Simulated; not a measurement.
**GaAs: equation of state with r2SCAN**

GaAs:

```
As Ga
1.0
     3.99359    0.00000    0.00000
    -1.99680    3.45855    0.00000
     0.00000    0.00000    6.58611
As Ga
2 2
Cartesian
  1.9968 1.1529 5.7564
  0.0000 2.3057 2.4633
  1.9968 1.1529 3.2929
  0.0000 2.3057 6.5860
```

Measurements of this composition are mostly on another form, of space group No. 216.

- Program: an electronic-structure code
- Task: equation of state
- Functional: r2SCAN
- Potentials or basis: built-in PAW
- Cutoff: 500 eV
- Density cutoff: 2000 eV
- k mesh: 8 × 8 × 4
- Occupations: fermi-dirac, width 0.05 eV
- Spin: no spin polarisation

| Property | Result |
| --- | --- |
| Equilibrium volume | 22.75 Å³/atom |
| Bulk modulus at fixed shape and positions | 72 GPa |
| Pressure derivative of the bulk modulus | 4.6 |

Energy against volume, from the lowest point:
| volume (Å³/atom) | energy (meV/atom) |
| --- | --- |
| 21.377 | 20.80 |
| 21.832 | 8.91 |
| 22.287 | 2.16 |
| 22.742 | 0.00 |
| 23.197 | 1.94 |
| 23.652 | 7.56 |
| 24.106 | 16.46 |

All runs of the series together: 2.3 min on 2 threads of Intel(R) Xeon(R) Processor @ 2.50GHz (Skylake/Cascade Lake) (shared host).

Caveat: the cell was scaled at fixed shape and fractional positions, which overstates the stiffness of a crystal with free parameters, most of all of layers and chains; the PAW data sets were made with another functional, which shifts forces and pressure a little.
